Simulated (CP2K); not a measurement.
# TiTe (P6_3/mmc) in CP2K: reference runs, part 3 of 3

CP2K 2026.2. The steps go on from the part before.

**6. Single point, PBE, 20.87 Å³/atom (volume scaled by 1.02)**

The input, tite_eos.inp:

```
&GLOBAL
  PROJECT tite_eos
  RUN_TYPE ENERGY_FORCE
  PRINT_LEVEL LOW
&END GLOBAL
&FORCE_EVAL
  METHOD QS
  STRESS_TENSOR ANALYTICAL
  &DFT
    BASIS_SET_FILE_NAME BASIS_MOLOPT_UZH
    POTENTIAL_FILE_NAME POTENTIAL_UZH
    WFN_RESTART_FILE_NAME previous-RESTART.kp
    &MGRID
      CUTOFF 450
      REL_CUTOFF 60
      NGRIDS 5
    &END MGRID
    &QS
      METHOD GPW
      EPS_DEFAULT 1.0E-10
    &END QS
    &KPOINTS
      SCHEME MONKHORST-PACK 8 8 4
      GAMMA_CENTERED T
      SYMMETRY T
      SYMMETRY_BACKEND SPGLIB
    &END KPOINTS
    &SCF
      SCF_GUESS RESTART
      EPS_SCF 1.0E-6
      MAX_SCF 100
      ADDED_MOS 20
      CHOLESKY OFF
      EPS_EIGVAL 1.0E-7
      &DIAGONALIZATION ON
        ALGORITHM STANDARD
      &END DIAGONALIZATION
      &MIXING ON
        METHOD BROYDEN_MIXING
        ALPHA 0.4
        BETA 1.5
        NBUFFER 8
      &END MIXING
      &SMEAR ON
        METHOD FERMI_DIRAC
        ELECTRONIC_TEMPERATURE [K] 580.226
      &END SMEAR
    &END SCF
    &XC
      &XC_FUNCTIONAL
        &GGA_X_PBE
        &END GGA_X_PBE
        &GGA_C_PBE
        &END GGA_C_PBE
      &END XC_FUNCTIONAL
    &END XC
    &PRINT
      &KPOINTS ON
      &END KPOINTS
      &MULLIKEN ON
      &END MULLIKEN
      &MO ON
        ENERGIES T
        OCCUPATION_NUMBERS T
        &EACH
          QS_SCF 0
        &END EACH
        ADD_LAST NUMERIC
      &END MO
    &END PRINT
  &END DFT
  &SUBSYS
    &CELL
      A 3.8674444501 0.0000000000 0.0000000000
      B -1.9337222251 3.3493051415 0.0000000000
      C 0.0000000000 0.0000000000 6.4454052093
      PERIODIC XYZ
    &END CELL
    &COORD
      Te  1.9337222252 1.1164350471 4.8340539070
      Te  -0.0000000002 2.2328700944 1.6113513023
      Ti  0.0000000000 0.0000000000 3.2227026046
      Ti  0.0000000000 0.0000000000 0.0000000000
    &END COORD
    &KIND Te
      BASIS_SET TZVP-MOLOPT-PBE-GTH-q6
      POTENTIAL GTH-PBE-q6
    &END KIND
    &KIND Ti
      BASIS_SET TZVP-MOLOPT-PBE-GTH-q12
      POTENTIAL GTH-PBE-q12
    &END KIND
    &PRINT
      &ATOMIC_COORDINATES ON
      &END ATOMIC_COORDINATES
      &CELL ON
      &END CELL
      &SYMMETRY ON
      &END SYMMETRY
    &END PRINT
  &END SUBSYS
  &PRINT
    &FORCES ON
    &END FORCES
    &STRESS_TENSOR ON
    &END STRESS_TENSOR
  &END PRINT
&END FORCE_EVAL
```

Potentials or basis: POTENTIAL_UZH Te GTH-PBE-q6, Ti GTH-PBE-q12; TZVP-MOLOPT-PBE-GTH basis.

On the command line:

```sh
$ OMP_NUM_THREADS=1 cp2k.psmp -i tite_eos.inp -o tite_eos.out
```

tite_eos.out:

```text

 CP2K| version string:                                       CP2K version 2026.2
 CP2K| Input file name                                              tite_eos.inp

 GLOBAL| Force Environment number                                              1
 GLOBAL| Basis set file name                                    BASIS_MOLOPT_UZH
 GLOBAL| Potential file name                                       POTENTIAL_UZH
 GLOBAL| MM Potential file name                                     MM_POTENTIAL
 GLOBAL| Coordinate file name                                      __STD_INPUT__
 GLOBAL| Method name                                                        CP2K
 GLOBAL| Project name                                                   tite_eos
 GLOBAL| Run type                                                   ENERGY_FORCE
 GLOBAL| FFT library                                                       FFTW3
[... 6 lines left out ...]
 GLOBAL| Total number of message passing processes                             1
 GLOBAL| Number of threads for this process                                    1
 GLOBAL| CPU model name                     Intel(R) Xeon(R) Processor @ 2.70GHz

 CELL| Volume [angstrom^3]:                                            83.488955
 CELL| Vector a [angstrom]:       3.867     0.000     0.000   |a| =     3.867444
 CELL| Vector b [angstrom]:      -1.934     3.349     0.000   |b| =     3.867444
 CELL| Vector c [angstrom]:       0.000     0.000     6.445   |c| =     6.445405
 CELL| Angle (b,c), alpha [degree]:                                    90.000000
 CELL| Angle (a,c), beta  [degree]:                                    90.000000
 CELL| Angle (a,b), gamma [degree]:                                   120.000000
 CELL| Numerically orthorhombic:                                              NO
 CELL| Periodicity                                                           XYZ

 CELL_REF| Volume [angstrom^3]:                                        83.488955
 CELL_REF| Vector a [angstrom     3.867     0.000     0.000   |a| =     3.867444
 CELL_REF| Vector b [angstrom    -1.934     3.349     0.000   |b| =     3.867444
 CELL_REF| Vector c [angstrom     0.000     0.000     6.445   |c| =     6.445405
 CELL_REF| Angle (b,c), alpha [degree]:                                90.000000
 CELL_REF| Angle (a,c), beta  [degree]:                                90.000000
 CELL_REF| Angle (a,b), gamma [degree]:                               120.000000
 CELL_REF| Numerically orthorhombic:                                          NO
 CELL_REF| Periodicity                                                       XYZ
[... 9 lines left out ...]
 TOTAL NUMBERS AND MAXIMUM NUMBERS

  Total number of            - Atomic kinds:                                   2
                             - Atoms:                                          4
                             - Shell sets:                                     4
                             - Shells:                                        36
                             - Primitive Cartesian functions:                 20
                             - Cartesian basis functions:                    118
                             - Spherical basis functions:                    104

  Maximum angular momentum of- Orbital basis functions:                        3
                             - Local part of the GTH pseudopotential:          2
                             - Non-local part of the GTH pseudopotential:      4

 MODULE QUICKSTEP: ATOMIC COORDINATES IN ANGSTROM

   Atom Kind Element         X             Y             Z       Z(eff)     Mass
      1    1 Te   52      1.933722      1.116435      4.834054   6.0000 127.6000
      2    1 Te   52     -0.000000      2.232870      1.611351   6.0000 127.6000
      3    2 Ti   22      0.000000      0.000000      3.222703  12.0000  47.8670
      4    2 Ti   22      0.000000      0.000000      0.000000  12.0000  47.8670

[... 75 lines left out ...]
 Extrapolation method: initial_guess

 Number of electrons:                                                         36
 Number of occupied orbitals:                                                 18
 Number of molecular orbitals:                                                38

 Number of orbital functions:                                                104
 Number of independent orbital functions:                                    104

 SCF WAVEFUNCTION OPTIMIZATION

  Step     Update method      Convergence         Total energy    Change
  ------------------------------------------------------------------------------
     1 NoMix/Diag. 0.40E+00     0.63366167      -133.0725604366 -1.33E+02
     2 Broy./Diag. 0.40E+00     0.29326559      -130.8698081704  2.20E+00
     3 Broy./Diag. 0.40E+00     0.46406052      -133.3474282257 -2.48E+00
     4 Broy./Diag. 0.40E+00     0.32075422      -131.9556510182  1.39E+00
     5 Broy./Diag. 0.40E+00     0.45839268      -132.4210500717 -4.65E-01
     6 Broy./Diag. 0.40E+00     0.17792992      -130.1985580526  2.22E+00
     7 Broy./Diag. 0.40E+00     0.18504602      -132.0984818504 -1.90E+00
     8 Broy./Diag. 0.40E+00     0.05998893      -132.9954825629 -8.97E-01
     9 Broy./Diag. 0.40E+00     0.01344333      -132.9144545354  8.10E-02
    10 Broy./Diag. 0.40E+00     0.01840180      -132.6005117266  3.14E-01
    11 Broy./Diag. 0.40E+00     0.01074419      -132.4428749473  1.58E-01
    12 Broy./Diag. 0.40E+00     0.00135252      -132.5102973722 -6.74E-02
    13 Broy./Diag. 0.40E+00     0.00069125      -132.5328718635 -2.26E-02
    14 Broy./Diag. 0.40E+00     0.00023845      -132.5392811536 -6.41E-03
    15 Broy./Diag. 0.40E+00     0.00012847      -132.5367447323  2.54E-03
    16 Broy./Diag. 0.40E+00     0.00001572      -132.5354091324  1.34E-03
    17 Broy./Diag. 0.40E+00     0.00001131      -132.5354684908 -5.94E-05
    18 Broy./Diag. 0.40E+00     0.00000406      -132.5354172243  5.13E-05
    19 Broy./Diag. 0.40E+00     0.00000298      -132.5354042535  1.30E-05
    20 Broy./Diag. 0.40E+00     0.00000233      -132.5353858532  1.84E-05
    21 Broy./Diag. 0.40E+00     0.00000055      -132.5353819595  3.89E-06

  *** SCF run converged in    21 steps ***

  Electronic density on regular grids:        -35.9999994648        0.0000005352
  Core density on regular grids:               35.9999999957       -0.0000000043
  Total charge density on r-space grids:        0.0000005309
  Total charge density g-space grids:           0.0000005309

  Overlap energy of the core charge distribution:               0.00000000000757
  Self energy of the core charge distribution:               -248.57539466376912
  Core Hamiltonian energy:                                     62.04501524202703
  Hartree energy:                                              72.50037981136802
  Exchange-correlation energy:                                -18.50409570558610
  Electronic entropic energy:                                  -0.00128664355730
  Fermi energy:                                                 0.36619180340053

  Total energy:                                              -132.53538195952601
  Total energy (extrapolated to T->0):                       -132.53473863774735

 MO| EIGENVALUES AND OCCUPATION NUMBERS FOR K POINT 1
 MO|
 MO|  Index      Eigenvalue [a.u.]        Eigenvalue [eV]             Occupation
 MO|      1              -1.740942             -47.373429               2.000000
 MO|      2              -1.740600             -47.364142               2.000000
 MO|      3              -0.873149             -23.759587               2.000000
 MO|      4              -0.872733             -23.748279               2.000000
 MO|      5              -0.872520             -23.742472               2.000000
 MO|      6              -0.872144             -23.732249               2.000000
[... 602 lines left out ...]
 MO|     37               0.903065              24.573636               0.000000
 MO|     38               0.915934              24.923839               0.000000
 MO| Sum:                                                              34.010150
 MO| E(Fermi):            0.366192 a.u.          9.964586 eV

 [... the levels of further k-points ...]

 !-----------------------------------------------------------------------------!
                     Mulliken Population Analysis

 #  Atom  Element  Kind  Atomic population                           Net charge
       1     Te       1          5.648758                              0.351242
       2     Te       1          5.648762                              0.351238
       3     Ti       2         12.351241                             -0.351241
       4     Ti       2         12.351240                             -0.351240
 # Total charge                             36.000000                  0.000000

 !-----------------------------------------------------------------------------!

 ENERGY| Total FORCE_EVAL ( QS ) energy [hartree]           -132.535382863097794

 FORCES| Atomic forces [hartree/bohr]
 FORCES|   Atom     x               y               z               |f|
 FORCES|      1 -7.89035496E-09 -9.03652010E-09 -3.44160499E-08   3.64469599E-08
 FORCES|      2  7.29292190E-09  8.99349016E-09  3.52981561E-08   3.71487469E-08
 FORCES|      3  3.49177967E-10 -2.19145727E-09  8.51538185E-08   8.51827284E-08
 FORCES|      4  2.48838409E-10  2.23383491E-09 -8.60091776E-08   8.60385412E-08
 FORCES| Sum     5.83318576E-13 -6.52301299E-13  2.67470770E-11
 FORCES| Total atomic force                                       2.67613880E-11

 STRESS| Analytical stress tensor [bar]
 STRESS|                        x                   y                   z
 STRESS|      x        5.20186531391E+04   3.29079219204E+00   4.98232664132E-05
 STRESS|      y        3.29079219204E+00   5.20225397213E+04   5.00765827372E-03
 STRESS|      z        4.98232664132E-05   5.00765827372E-03   9.98002713615E+04
 STRESS| 1/3 Trace                                             6.79471547406E+04
 STRESS| Determinant                                           2.70073749690E+14

 STRESS| Eigenvectors and eigenvalues of the analytical stress tensor [bar]
 STRESS|                        1                   2                   3
 STRESS| Eigenvalues   5.20167746906E+04   5.20244181698E+04   9.98002713616E+04
 STRESS|      x           0.868470892819      0.495740162107      0.000000001050
 STRESS|      y          -0.495740162107      0.868470892819      0.000000104812
 STRESS|      z           0.000000051047     -0.000000091546      1.000000000000
```

What came out:

```yaml
Free_energy: -3606.4712 eV
Pressure: 6.8 GPa
Band_gap_on_the_k_mesh: none (metal or under the smearing width)
Mulliken_charges: Te +0.35; Ti -0.35 e
```

Caveat: Mulliken charges move with the basis; with these potentials and basis sets, volumes of gold and of layered tellurides can stand 1.5 % and more from those of plane-wave programs; the basis of atomic orbitals isn't converged, which shifts pressures, moduli and gaps.

**7. Single point, PBE, 19.64 Å³/atom (volume scaled by 0.96)**

Edit tite_eos.inp of step 6 so:

```diff
@@ -73,5 +73,5 @@
     &CELL
-      A 3.8674444501 0.0000000000 0.0000000000
-      B -1.9337222251 3.3493051415 0.0000000000
-      C 0.0000000000 0.0000000000 6.4454052093
+      A 3.7900747158 0.0000000000 0.0000000000
+      B -1.8950373579 3.2823009861 0.0000000000
+      C 0.0000000000 0.0000000000 6.3164623648
       PERIODIC XYZ
@@ -79,5 +79,5 @@
     &COORD
-      Te  1.9337222252 1.1164350471 4.8340539070
-      Te  -0.0000000002 2.2328700944 1.6113513023
-      Ti  0.0000000000 0.0000000000 3.2227026046
+      Te  1.8950373581 1.0941003286 4.7373467736
+      Te  -0.0000000002 2.1882006575 1.5791155912
+      Ti  0.0000000000 0.0000000000 3.1582311824
       Ti  0.0000000000 0.0000000000 0.0000000000
```

On the command line:

```sh
$ OMP_NUM_THREADS=1 cp2k.psmp -i tite_eos.inp -o tite_eos.out
```

Hardware: 1 thread of Intel Xeon at 2.70GHz, shared host.

Results (log left out):

| Property | Result |
| --- | --- |
| Free energy | -3606.1489 eV |
| Pressure | 14.6 GPa |
| Band gap on the k mesh | none (metal or under the smearing width) |
| Mulliken charges | Te +0.46; Ti -0.46 e |

Caveat: Mulliken charges move with the basis; with these potentials and basis sets, volumes of gold and of layered tellurides can stand 1.5 % and more from those of plane-wave programs; the basis of atomic orbitals isn't converged, which shifts pressures, moduli and gaps.

**8. Single point, PBE, 21.28 Å³/atom (volume scaled by 1.04)**

Edit tite_eos.inp of step 7 so:

```diff
@@ -73,5 +73,5 @@
     &CELL
-      A 3.7900747158 0.0000000000 0.0000000000
-      B -1.8950373579 3.2823009861 0.0000000000
-      C 0.0000000000 0.0000000000 6.3164623648
+      A 3.8925584295 0.0000000000 0.0000000000
+      B -1.9462792147 3.3710544856 0.0000000000
+      C 0.0000000000 0.0000000000 6.4872596627
       PERIODIC XYZ
@@ -79,5 +79,5 @@
     &COORD
-      Te  1.8950373581 1.0941003286 4.7373467736
-      Te  -0.0000000002 2.1882006575 1.5791155912
-      Ti  0.0000000000 0.0000000000 3.1582311824
+      Te  1.9462792150 1.1236848284 4.8654447470
+      Te  -0.0000000002 2.2473696572 1.6218149157
+      Ti  0.0000000000 0.0000000000 3.2436298313
       Ti  0.0000000000 0.0000000000 0.0000000000
```

On the command line:

```sh
$ OMP_NUM_THREADS=1 cp2k.psmp -i tite_eos.inp -o tite_eos.out
```

Hardware: 1 thread of Intel Xeon at 2.70GHz, shared host.

It converged, with:

| Quantity | Value |
| --- | --- |
| Free energy | -3606.5296 eV |
| Pressure | 4.7 GPa |
| Band gap on the k mesh | none (metal or under the smearing width) |
| Mulliken charges | Te +0.32; Ti -0.32 e |

Caveat: Mulliken charges move with the basis; with these potentials and basis sets, volumes of gold and of layered tellurides can stand 1.5 % and more from those of plane-wave programs; the basis of atomic orbitals isn't converged, which shifts pressures, moduli and gaps.

**9. Single point, PBE, 19.24 Å³/atom (volume scaled by 0.94)**

Edit tite_eos.inp of step 8 so:

```diff
@@ -73,5 +73,5 @@
     &CELL
-      A 3.8925584295 0.0000000000 0.0000000000
-      B -1.9462792147 3.3710544856 0.0000000000
-      C 0.0000000000 0.0000000000 6.4872596627
+      A 3.7635698297 0.0000000000 0.0000000000
+      B -1.8817849148 3.2593470814 0.0000000000
+      C 0.0000000000 0.0000000000 6.2722898541
       PERIODIC XYZ
@@ -79,5 +79,5 @@
     &COORD
-      Te  1.9462792150 1.1236848284 4.8654447470
-      Te  -0.0000000002 2.2473696572 1.6218149157
-      Ti  0.0000000000 0.0000000000 3.2436298313
+      Te  1.8817849151 1.0864490270 4.7042173906
+      Te  -0.0000000002 2.1728980544 1.5680724635
+      Ti  0.0000000000 0.0000000000 3.1361449271
       Ti  0.0000000000 0.0000000000 0.0000000000
```

Potentials or basis: POTENTIAL_UZH Te GTH-PBE-q6, Ti GTH-PBE-q12; TZVP-MOLOPT-PBE-GTH basis.

On the command line:

```sh
$ OMP_NUM_THREADS=1 cp2k.psmp -i tite_eos.inp -o tite_eos.out
```

Hardware: 1 thread of Intel Xeon at 2.70GHz, shared host.

It converged, with:

```
Free energy            : -3605.9833 eV
Pressure               : 17.8 GPa
Band gap on the k mesh : none (metal or under the smearing width)
Mulliken charges       : Te +0.50; Ti -0.50 e
```

Caveat: Mulliken charges move with the basis; with these potentials and basis sets, volumes of gold and of layered tellurides can stand 1.5 % and more from those of plane-wave programs; the basis of atomic orbitals isn't converged, which shifts pressures, moduli and gaps.

**10. Single point, PBE, 21.69 Å³/atom (volume scaled by 1.06)**

Edit tite_eos.inp of step 9 so:

```diff
@@ -73,5 +73,5 @@
     &CELL
-      A 3.7635698297 0.0000000000 0.0000000000
-      B -1.8817849148 3.2593470814 0.0000000000
-      C 0.0000000000 0.0000000000 6.2722898541
+      A 3.9173524637 0.0000000000 0.0000000000
+      B -1.9586762319 3.3925267491 0.0000000000
+      C 0.0000000000 0.0000000000 6.5285809020
       PERIODIC XYZ
@@ -79,5 +79,5 @@
     &COORD
-      Te  1.8817849151 1.0864490270 4.7042173906
-      Te  -0.0000000002 2.1728980544 1.5680724635
-      Ti  0.0000000000 0.0000000000 3.1361449271
+      Te  1.9586762320 1.1308422496 4.8964356765
+      Te  -0.0000000002 2.2616844995 1.6321452255
+      Ti  0.0000000000 0.0000000000 3.2642904510
       Ti  0.0000000000 0.0000000000 0.0000000000
```

On the command line:

```sh
$ OMP_NUM_THREADS=1 cp2k.psmp -i tite_eos.inp -o tite_eos.out
```

The run converged. Its results:

```
Free energy            : -3606.5673 eV
Pressure               : 2.8 GPa
Band gap on the k mesh : none (metal or under the smearing width)
Mulliken charges       : Te +0.28; Ti -0.28 e
```

Caveat: Mulliken charges move with the basis; with these potentials and basis sets, volumes of gold and of layered tellurides can stand 1.5 % and more from those of plane-wave programs; the basis of atomic orbitals isn't converged, which shifts pressures, moduli and gaps.

**11. Equation of state, PBE**

This step only gathers the single runs of the series.

Results:

| Item | Value |
| --- | --- |
| Equilibrium volume | 22.36 Å³/atom (rough: see the caveat) |
| Bulk modulus at fixed shape and positions | 85 GPa (rough) |

Energy against volume, from the lowest point:
```
volume (Å³/atom)  energy (meV/atom)
          19.235             146.00
          19.644             104.62
          20.054              70.99
          20.463              44.37
          20.872              24.04
          21.281               9.44
          21.691               0.00
```

Caveat: the minimum lies near or beyond the end of the volumes run; with these potentials and basis sets, volumes of gold and of layered tellurides can stand 1.5 % and more from those of plane-wave programs; the cell was scaled at fixed shape and fractional positions, which overstates the stiffness of a crystal with free parameters, most of all of layers and chains; the basis of atomic orbitals isn't converged, which shifts pressures, moduli and gaps. The run has no spin-orbit coupling, so splittings on Te are missing.

**12. The runs side by side**

```tsv
task	cell	NGRIDS	gap on the mesh (eV)	pressure (GPa)
single point	as given	5	none	9.1
single point	atoms moved at random, drawn with an rms of 0.05 Å	4	none	9.4
equation of state	as given	5	-	-
```

Alike in all rows: level PBE; potentials or basis POTENTIAL_UZH Te GTH-PBE-q6, Ti GTH-PBE-q12; TZVP-MOLOPT-PBE-GTH basis; no spin polarisation; k mesh 8 × 8 × 4; smearing fermi-dirac 0.05 eV.

Caveats: with these potentials and basis sets, volumes of gold and of layered tellurides can stand 1.5 % and more from those of plane-wave programs; the basis of atomic orbitals isn't converged, which shifts pressures, moduli and gaps; the minimum lies near or beyond the end of the volumes run (some runs); the cell was scaled at fixed shape and fractional positions, which overstates the stiffness of a crystal with free parameters, most of all of layers and chains (some runs).

Absolute energies hang on the potentials; compare differences alone.
